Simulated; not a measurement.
Random displacements in YBi2ClO4

Method: DFT LDA, scalar-relativistic, plane waves, PAW. Settings: plane waves to 420 eV, k-mesh 8×8×4 (Γ-centred), Gaussian smearing 0.05 eV. Spin–orbit coupling is left out, which matters for the heavy elements here. No spin polarisation. Energies are free energies at this smearing, counted from the undisturbed cell; pressure is positive in compression.

Reference structure (as given, not relaxed at this level, and it needn't be the usual structure):

```
Y Bi Cl O
1.0
     3.84930    0.00000    0.00000
     0.00000    3.84930    0.00000
     0.00000    0.00000    8.88500
Y Bi Cl O
1 2 1 4
Cartesian
  0.0000 0.0000 0.0000
  1.9246 1.9246 6.3910
  1.9246 1.9246 2.4940
  0.0000 0.0000 4.4425
  1.9246 0.0000 7.5167
  0.0000 1.9246 7.5167
  1.9246 0.0000 1.3683
  0.0000 1.9246 1.3683
```

The atoms are displaced (Å, in the unstrained cell):

| atom | ux | uy | uz |
| --- | --- | --- | --- |
| Y1 | -0.056 | -0.199 | 0.031 |
| Bi2 | -0.661 | 0.642 | 0.168 |
| Bi3 | 0.151 | -0.030 | 0.129 |
| Cl4 | 0.425 | -0.134 | -0.269 |
| O5 | -0.092 | -0.186 | 0.239 |
| O6 | 0.351 | -0.156 | 0.077 |
| O7 | -0.041 | 0.294 | -0.242 |
| O8 | -0.077 | -0.232 | -0.135 |

Strain (Voigt, engineering shear): (0.0155, 0.0101, 0.0141, -0.0314, 0.0026, 0.0377).

**Question.** What are the energy change, the stress and the forces?

**Answer.** ΔE = 1043.0 meV/atom; stress (xx, yy, zz, yz, xz, xy; compression positive) (17.18, 18.38, 32.89, 2.59, -12.94, 11.46) GPa; gap on the mesh 1.62 eV.
```
atom Fx (eV/Å) Fy Fz
  Y1      -0.88   1.18    3.22
 Bi2       9.39  -0.11  -22.26
 Bi3       0.16  -0.98   -3.48
 Cl4      -1.17   1.10   -0.43
  O5       4.72   6.84    6.82
  O6     -12.27  -8.88   11.86
  O7       0.03  -1.70    2.44
  O8       0.01   2.56    1.83
```

Run times: of two timed runs behind this (LDA single point; inputs of 8 atoms), the shorter needed 14 s of wall time and the longer 76 s, on 2 threads (processor not recorded). Launch command: `dft run input.yaml --threads 2 --pin off --max-ram 2560MiB --backend cpu --events-out ev --progress --plain --runs-dir out`. The program was a development build.
